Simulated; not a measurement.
# MgTePb2O6 (database structure): how the settings move a single-point run

How sensitive is a single-point run of MgTePb2O6 (database structure) to its settings? A reference run comes first, then four runs with altered input.

Program: an electronic-structure code. Level of theory: reference: DFT PBE, plane waves, PAW, scalar-relativistic, no spin polarisation. These are calculated values, not measurements.

### Step 1. The system as given

Symmetry: Fm-3m, No. 225, cubic system. Conventional cell: a = 8.112 Å, b = 8.112 Å, c = 8.112 Å, α = 90.00°, β = 90.00°, γ = 90.00°. O (site symmetry 4mm) has 1 Te at 1.94 Å and 1 Mg at 2.12 Å as nearest neighbours. Around Pb (site symmetry -43m) lie 12 O at 2.87 Å. Around Te (site symmetry m-3m) lie 6 O at 1.94 Å. Mg (site symmetry m-3m) is surrounded by 6 O at 2.12 Å.

Structure file:

```xyz
10
Lattice="0.0000 4.0559 4.0559 4.0559 0.0000 4.0559 4.0559 4.0559 0.0000" Properties=species:S:1:pos:R:3 pbc="T T T"
O     2.1155    4.0559    4.0559
O     4.0559    2.1155    4.0559
O     5.9962    4.0559    4.0559
O     4.0559    5.9962    4.0559
O     4.0559    4.0559    2.1155
O     4.0559    4.0559    5.9962
Pb    2.0279    2.0279    2.0279
Pb    6.0838    6.0838    6.0838
Te    4.0559    4.0559    4.0559
Mg    0.0000    0.0000    0.0000
```

### Step 2. The reference run

Input file input.yaml:

```yaml
crystal:
  lattice:
    - [0.0, 4.055883, 4.055883]
    - [4.055883, 0.0, 4.055883]
    - [4.055883, 4.055883, 0.0]
  atoms:
    - { symbol: O, position: [0.7392, 0.2608, 0.2608] }
    - { symbol: O, position: [0.2608, 0.7392, 0.2608] }
    - { symbol: O, position: [0.2608, 0.7392, 0.7392] }
    - { symbol: O, position: [0.7392, 0.2608, 0.7392] }
    - { symbol: O, position: [0.2608, 0.2608, 0.7392] }
    - { symbol: O, position: [0.7392, 0.7392, 0.2608] }
    - { symbol: Pb, position: [0.25, 0.25, 0.25] }
    - { symbol: Pb, position: [0.75, 0.75, 0.75] }
    - { symbol: Te, position: [0.5, 0.5, 0.5] }
    - { symbol: Mg, position: [0.0, 0.0, 0.0] }
  symmetry: { tolerance: 0.0003 }
kpoints:
  mp_grid: { grid: [4, 4, 4], shift: [0, 0, 0] }
magnetization:
  spin_polarized: false
scf:
  occupations: { method: fermi_dirac }
hamiltonian:
  pseudopotentials: { kind: paw }
  xc: pbe
basis:
  ecutwfc: 420
output:
  forces: true
  stress: true
  eigenvalues: true
```

Started as:

```bash
$ dft run input.yaml --threads 1 --pin off --max-ram 2560MiB --backend cpu --events-out ev --progress --plain --runs-dir out
```

Standard output, cut to the lines that bear on the results:

```text
Warning: RAYON_NUM_THREADS=1 ignored (pool sized by the plan → 1); use --threads N
[...]
Pseudopotentials: kind: paw
Pseudopotential: O, paw, valence charge 6, recommended cutoff 420 eV (normal), O.paw
Pseudopotential: Pb, paw, valence charge 14, recommended cutoff 420 eV (normal), Pb.paw
Pseudopotential: Te, paw, valence charge 16, recommended cutoff 420 eV (normal), Te.paw
Pseudopotential: Mg, paw, valence charge 10, recommended cutoff 420 eV (normal), Mg.paw
Functional definition: PBE
[...]
Crystal: 10 atoms, lattice volume = 133.440 Å³
Basis set: ecut = 420 eV, 2637 PW (Γ), exchange–correlation on 80×80×80 points (8 copies of the dense FFT grid, shifted against one another)
Bands: 55, of which v1, the nominal top of the filled ones, is band 45 counted from 1 (44 counted from 0)
Symmetry: 48 space group operations
Space group: Fm-3m (ITA 225), of the structure as read, at distance tolerance 1.5e-3 Å
k-points: 8 of 64
[...]
SCF iter   1: F=—  HF=-36120.470317 eV  |F-HF|=—  |Δ(HF+E_count)|=         —  Δρ=9.11e-4  dr2=3.01e-4  ethr=1.77e-3  ⟨swp⟩=8.9  Hψ=2058  notcnv=0
[...]
SCF iter   6: F=-36120.471332 eV  HF=-36120.471332 eV  |F-HF|=5.52e-9  |Δ(HF+E_count)|=   1.17e-8  Δρ=2.34e-6  dr2=8.73e-9  ethr=1.11e-10  ⟨swp⟩=8.2  Hψ=1757  notcnv=0
[...]
SCF converged after 6 iterations
Free energy (F): -36120.471332 eV
[...]
E sigma→0 (E₀):  -36120.471330 eV
Entropy (-TS):   -0.000003 eV (-0.000 meV/atom)
Fermi energy:    10.656833 eV
[...]
--- Forces (eV/Å), atoms counted from 1 ---
  atom   1  O     -0.31100120     0.00000000    -0.00000000
  atom   2  O     -0.00000000    -0.31100120     0.00000000
  atom   3  O      0.31100120    -0.00000000    -0.00000000
  atom   4  O      0.00000000     0.31100120     0.00000000
  atom   5  O      0.00000000     0.00000000    -0.31100120
  atom   6  O      0.00000000     0.00000000     0.31100120
  atom   7  Pb    -0.00000000    -0.00000000     0.00000000
  atom   8  Pb    -0.00000000     0.00000000     0.00000000
[...]
--- Stress (GPa, compression-positive) ---
       -0.696448       0.000000       0.000000
        0.000000      -0.696448       0.000000
       -0.000000      -0.000000      -0.696448
  P = ⅓ Tr σ = -0.6964 GPa (-6.964 kbar)
--- Band table (eV; the first three rows and the last of 8) ---
[...]
```

Run time: 3.5 s. Hardware: 1 thread of an x86-64 CPU, shared host; peak memory 0.48 GiB.

### Step 3. Changed: eigensolver.kind davidson

input.yaml, as its differences from that of step 2:

```diff
@@ -23,2 +23,3 @@
   occupations: { method: fermi_dirac }
+  eigensolver: { kind: davidson }
 hamiltonian:
```

Started as:

```bash
$ dft run input.yaml --threads 1 --pin off --max-ram 2560MiB --backend cpu --events-out ev --progress --plain --runs-dir out
```

Standard output, cut to the lines that bear on the results:

```text
Warning: RAYON_NUM_THREADS=1 ignored (pool sized by the plan → 1); use --threads N
[...]
Pseudopotentials: kind: paw
Pseudopotential: O, paw, valence charge 6, recommended cutoff 420 eV (normal), O.paw
Pseudopotential: Pb, paw, valence charge 14, recommended cutoff 420 eV (normal), Pb.paw
Pseudopotential: Te, paw, valence charge 16, recommended cutoff 420 eV (normal), Te.paw
Pseudopotential: Mg, paw, valence charge 10, recommended cutoff 420 eV (normal), Mg.paw
Functional definition: PBE
[...]
Crystal: 10 atoms, lattice volume = 133.440 Å³
Basis set: ecut = 420 eV, 2637 PW (Γ), exchange–correlation on 80×80×80 points (8 copies of the dense FFT grid, shifted against one another)
Bands: 55, of which v1, the nominal top of the filled ones, is band 45 counted from 1 (44 counted from 0)
Symmetry: 48 space group operations
Space group: Fm-3m (ITA 225), of the structure as read, at distance tolerance 1.5e-3 Å
[...]
SCF converged after 6 iterations
Free energy (F): -36120.471332 eV
[...]
E sigma→0 (E₀):  -36120.471330 eV
Entropy (-TS):   -0.000003 eV (-0.000 meV/atom)
Fermi energy:    10.656840 eV
[...]
--- Forces (eV/Å), atoms counted from 1 ---
  atom   1  O     -0.31100364     0.00000000    -0.00000000
  atom   2  O     -0.00000000    -0.31100364     0.00000000
  atom   3  O      0.31100364    -0.00000000    -0.00000000
  atom   4  O     -0.00000000     0.31100364     0.00000000
  atom   5  O      0.00000000     0.00000000    -0.31100364
  atom   6  O      0.00000000     0.00000000     0.31100364
  atom   7  Pb     0.00000000    -0.00000000     0.00000000
  atom   8  Pb     0.00000000     0.00000000     0.00000000
[...]
--- Stress (GPa, compression-positive) ---
       -0.696405       0.000000       0.000000
        0.000000      -0.696405       0.000000
       -0.000000       0.000000      -0.696405
  P = ⅓ Tr σ = -0.6964 GPa (-6.964 kbar)
--- Band table (eV; the first three rows and the last of 8) ---
[...]
```

It took 5.7 s on 1 thread of an x86-64 CPU, shared host; peak memory 0.48 GiB.

Energy and cycle count are those of the reference, so the change (solver) left the result and the number of cycles as they were. Cost: 5.7 s against 3.5 s.

### Step 4. Changing settings: symmetry.detect false, mixing.algorithm msr1, mixing.beta 0.05, mixing.ndim 16, tolerance left out

input.yaml, as its differences from that of step 2:

```diff
@@ -16,3 +16,3 @@
     - { symbol: Mg, position: [0.0, 0.0, 0.0] }
-  symmetry: { tolerance: 0.0003 }
+  symmetry: { detect: false }
 kpoints:
@@ -23,2 +23,3 @@
   occupations: { method: fermi_dirac }
+  mixing: { algorithm: msr1, beta: 0.05, ndim: 16 }
 hamiltonian:
@@ -32 +33,5 @@
   eigenvalues: true
+  write_density: true
+  write_potential: true
+  elf: true
+  volumetric_format: npy
```

Started as:

```bash
$ dft run input.yaml --threads 1 --pin off --max-ram 2560MiB --backend cpu --events-out ev --progress --plain --runs-dir out
```

Standard output, cut to the lines that bear on the results:

```text
Warning: RAYON_NUM_THREADS=1 ignored (pool sized by the plan → 1); use --threads N
[...]
Pseudopotentials: kind: paw
Pseudopotential: O, paw, valence charge 6, recommended cutoff 420 eV (normal), O.paw
Pseudopotential: Pb, paw, valence charge 14, recommended cutoff 420 eV (normal), Pb.paw
Pseudopotential: Te, paw, valence charge 16, recommended cutoff 420 eV (normal), Te.paw
Pseudopotential: Mg, paw, valence charge 10, recommended cutoff 420 eV (normal), Mg.paw
Functional definition: PBE
[...]
Crystal: 10 atoms, lattice volume = 133.440 Å³
Basis set: ecut = 420 eV, 2637 PW (Γ), exchange–correlation on 80×80×80 points (8 copies of the dense FFT grid, shifted against one another)
Bands: 55, of which v1, the nominal top of the filled ones, is band 45 counted from 1 (44 counted from 0)
Symmetry: 1 space group operations
k-points: 36 of 64 (time reversal used)
[...]
SCF converged after 11 iterations
Free energy (F): -36120.471332 eV
[...]
E sigma→0 (E₀):  -36120.471330 eV
Entropy (-TS):   -0.000003 eV (-0.000 meV/atom)
Fermi energy:    10.656865 eV
[...]
--- Forces (eV/Å), atoms counted from 1 ---
  atom   1  O     -0.31102881    -0.00000177     0.00000129
  atom   2  O     -0.00000124    -0.31102873     0.00000135
  atom   3  O      0.31103193    -0.00000175     0.00000123
  atom   4  O     -0.00000116     0.31103349     0.00000125
  atom   5  O     -0.00000117    -0.00000170    -0.31103206
  atom   6  O     -0.00000127    -0.00000181     0.31102879
  atom   7  Pb     0.00000001     0.00000011    -0.00000006
  atom   8  Pb     0.00000006     0.00000006    -0.00000018
[...]
--- Stress (GPa, compression-positive) ---
       -0.696413       0.000000      -0.000000
        0.000000      -0.696403       0.000000
       -0.000000       0.000000      -0.696416
  P = ⅓ Tr σ = -0.6964 GPa (-6.964 kbar)
--- Band table (eV; the first three rows and the last of 36) ---
[...]
```

Run time: 33 s. Hardware: 1 thread of an x86-64 CPU, shared host; peak memory 0.54 GiB.

Same state: the changed use of symmetry and mixing leaves the energy within 0.5 meV/atom.

### Step 5. Changing settings: mp_grid.shift [0.5, 0.5, 0.5]

input.yaml, as its differences from that of step 2:

```diff
@@ -18,3 +18,3 @@
 kpoints:
-  mp_grid: { grid: [4, 4, 4], shift: [0, 0, 0] }
+  mp_grid: { grid: [4, 4, 4], shift: [0.5, 0.5, 0.5] }
 magnetization:
@@ -32 +32,5 @@
   eigenvalues: true
+  write_density: true
+  write_potential: true
+  elf: true
+  volumetric_format: npy
```

Started as:

```bash
$ dft run input.yaml --threads 1 --pin off --max-ram 2560MiB --backend cpu --events-out ev --progress --plain --runs-dir out
```

Standard output, cut to the lines that bear on the results:

```text
Warning: crystal.symmetry: narrowed to the stabiliser of the k-point mesh — unitary ops 48 → 12; excluded 36 operations that carry a point of the 4×4×4 mesh (shift [0.5, 0.5, 0.5]) off the mesh (the run samples exactly the mesh kpoints.mp_grid names, as under crystal.symmetry.detect: [...]
Warning: RAYON_NUM_THREADS=1 ignored (pool sized by the plan → 1); use --threads N
[...]
Pseudopotentials: kind: paw
Pseudopotential: O, paw, valence charge 6, recommended cutoff 420 eV (normal), O.paw
Pseudopotential: Pb, paw, valence charge 14, recommended cutoff 420 eV (normal), Pb.paw
Pseudopotential: Te, paw, valence charge 16, recommended cutoff 420 eV (normal), Te.paw
Pseudopotential: Mg, paw, valence charge 10, recommended cutoff 420 eV (normal), Mg.paw
Functional definition: PBE
[...]
Crystal: 10 atoms, lattice volume = 133.440 Å³
Basis set: ecut = 420 eV, 2637 PW (Γ), exchange–correlation on 80×80×80 points (8 copies of the dense FFT grid, shifted against one another)
[...]
SCF iter   6: F=-36120.472093 eV  HF=-36120.472093 eV  |F-HF|=5.47e-9  |Δ(HF+E_count)|=   1.97e-8  Δρ=2.25e-6  dr2=8.55e-9  ethr=1.02e-10  ⟨swp⟩=11.5  Hψ=4156  notcnv=0
[...]
SCF converged after 6 iterations
Free energy (F): -36120.472093 eV
[...]
E sigma→0 (E₀):  -36120.472092 eV
Entropy (-TS):   -0.000001 eV (-0.000 meV/atom)
Fermi energy:    10.721683 eV
[...]
--- Forces (eV/Å), atoms counted from 1 ---
  atom   1  O     -0.31204973    -0.00000559    -0.00000559
  atom   2  O     -0.00000559    -0.31204973    -0.00000559
  atom   3  O      0.31204973     0.00000559     0.00000559
  atom   4  O      0.00000559     0.31204973     0.00000559
  atom   5  O     -0.00000559    -0.00000559    -0.31204973
  atom   6  O      0.00000559     0.00000559     0.31204973
  atom   7  Pb     0.00033204     0.00033204     0.00033204
  atom   8  Pb    -0.00033204    -0.00033204    -0.00033204
[...]
--- Stress (GPa, compression-positive) ---
       -0.704211      -0.012122      -0.012122
       -0.012122      -0.704211      -0.012122
       -0.012122      -0.012122      -0.704211
  P = ⅓ Tr σ = -0.7042 GPa (-7.042 kbar)
--- Band table (eV; the first three rows and the last of 10) ---
[...]
```

Wall time 6.5 s (1 thread of an x86-64 CPU, shared host); peak memory 0.49 GiB.

Changing the k-point mesh moves the energy by -0.1 meV/atom, and the gap on the mesh goes from 2.36 to 2.64 eV. Sampling errors of the energy have no fixed sign. A gap read on a mesh depends on which points the mesh holds, and a coarse mesh shifts the density too.

### Step 6. Changing settings: lower_state_search off

input.yaml, as its differences from that of step 2:

```diff
@@ -23,2 +23,3 @@
   occupations: { method: fermi_dirac }
+  lower_state_search: "off"
 hamiltonian:
```

Started as:

```bash
$ dft run input.yaml --threads 1 --pin off --max-ram 2560MiB --backend cpu --events-out ev --progress --plain --runs-dir out
```

Standard output, cut to the lines that bear on the results:

```text
Warning: RAYON_NUM_THREADS=1 ignored (pool sized by the plan → 1); use --threads N
[...]
Pseudopotentials: kind: paw
Pseudopotential: O, paw, valence charge 6, recommended cutoff 420 eV (normal), O.paw
Pseudopotential: Pb, paw, valence charge 14, recommended cutoff 420 eV (normal), Pb.paw
Pseudopotential: Te, paw, valence charge 16, recommended cutoff 420 eV (normal), Te.paw
Pseudopotential: Mg, paw, valence charge 10, recommended cutoff 420 eV (normal), Mg.paw
Functional definition: PBE
[...]
Crystal: 10 atoms, lattice volume = 133.440 Å³
Basis set: ecut = 420 eV, 2637 PW (Γ), exchange–correlation on 80×80×80 points (8 copies of the dense FFT grid, shifted against one another)
Bands: 55, of which v1, the nominal top of the filled ones, is band 45 counted from 1 (44 counted from 0)
Symmetry: 48 space group operations
Space group: Fm-3m (ITA 225), of the structure as read, at distance tolerance 1.5e-3 Å
[...]
SCF converged after 6 iterations
Free energy (F): -36120.471332 eV
[...]
E sigma→0 (E₀):  -36120.471330 eV
Entropy (-TS):   -0.000003 eV (-0.000 meV/atom)
Fermi energy:    10.656833 eV
[...]
--- Forces (eV/Å), atoms counted from 1 ---
  atom   1  O     -0.31100120     0.00000000    -0.00000000
  atom   2  O     -0.00000000    -0.31100120     0.00000000
  atom   3  O      0.31100120    -0.00000000    -0.00000000
  atom   4  O      0.00000000     0.31100120     0.00000000
  atom   5  O      0.00000000     0.00000000    -0.31100120
  atom   6  O      0.00000000     0.00000000     0.31100120
  atom   7  Pb    -0.00000000    -0.00000000     0.00000000
  atom   8  Pb    -0.00000000     0.00000000     0.00000000
[...]
--- Stress (GPa, compression-positive) ---
       -0.696448       0.000000       0.000000
        0.000000      -0.696448       0.000000
       -0.000000      -0.000000      -0.696448
  P = ⅓ Tr σ = -0.6964 GPa (-6.964 kbar)
--- Band table (eV; the first three rows and the last of 8) ---
[...]
```

Wall time 4.5 s (1 thread of an x86-64 CPU, shared host); peak memory 0.48 GiB.

The changed input (search for lower states) leaves the energy the same to the digits printed.

### Step 7. All runs together

| run | ending | energy change | pressure (GPa) | gap (eV) | force (eV/Å) | cycles | time |
| --- | --- | --- | --- | --- | --- | --- | --- |
| reference | converged | 0 | -0.7 | 2.36 | 0.31 | 6 | 3.5 s |
| 1: eigensolver.kind davidson | converged | 0.0 meV/atom | -0.7 | 2.36 | 0.31 | 6 | 5.7 s |
| 2: symmetry.detect false, mixing.algorithm msr1, mixing.beta 0.05, mixing.ndim 16, tolerance left out | converged | 0.0 meV/atom | -0.7 | 2.36 | 0.31 | 11 | 33 s |
| 3: mp_grid.shift [0.5, 0.5, 0.5] | converged | -0.1 meV/atom | -0.7 | 2.64 | 0.31 | 6 | 6.5 s |
| 4: lower_state_search off | converged | 0.0 meV/atom | -0.7 | 2.36 | 0.31 | 6 | 4.5 s |

Times don't compare one to one where runs were asked for different outputs or read a saved state (see the inputs); cycles may leave out searches for a lower state.

Residual by cycle in the longest SCF loop of each run; runs are numbered as in the table. The quantity is the density residual dr2, in eV.

| cycle | reference | run 1 | run 2 | run 3 | run 4 |
| --- | --- | --- | --- | --- | --- |
| 1 | 3.0e-4 | 3.5e-4 | 3.0e-4 | 3.0e-4 | 3.0e-4 |
| 2 | 1.7e-4 | 1.5e-4 | 3.2e-4 | 1.5e-4 | 1.7e-4 |
| 3 | 4.7e-5 | 6.8e-6 | 1.4e-4 | 4.0e-5 | 4.7e-5 |
| 4 | 1.7e-6 | 1.3e-6 | 2.2e-5 | 1.7e-6 | 1.7e-6 |
| 5 | 1.0e-7 | 3.5e-8 | 1.3e-6 | 9.1e-8 | 1.0e-7 |
| 6 | 8.7e-9 | 3.0e-9 | 4.7e-7 | 8.6e-9 | 8.7e-9 |
| 7 | - | - | 2.7e-7 | - | - |
| 8 | - | - | 2.2e-7 | - | - |
| 9 | - | - | 1.9e-7 | - | - |
| 10 | - | - | 1.6e-7 | - | - |
| 11 | - | - | 7.0e-9 | - | - |

Of the converged runs whose energies compare with the reference's, «mp_grid.shift [0.5, 0.5, 0.5]» moves the energy most (-0.1 meV/atom). The gap spans 2.36 to 2.64 eV over the reference and the converged variants (gaps read on unlike meshes, which can miss the band edges). The gap of the reference lacks spin-orbit coupling, though the cell holds Te and Pb.

Caveats on the reference run: spin-orbit coupling, which can shrink the gap with elements this heavy, is left out.
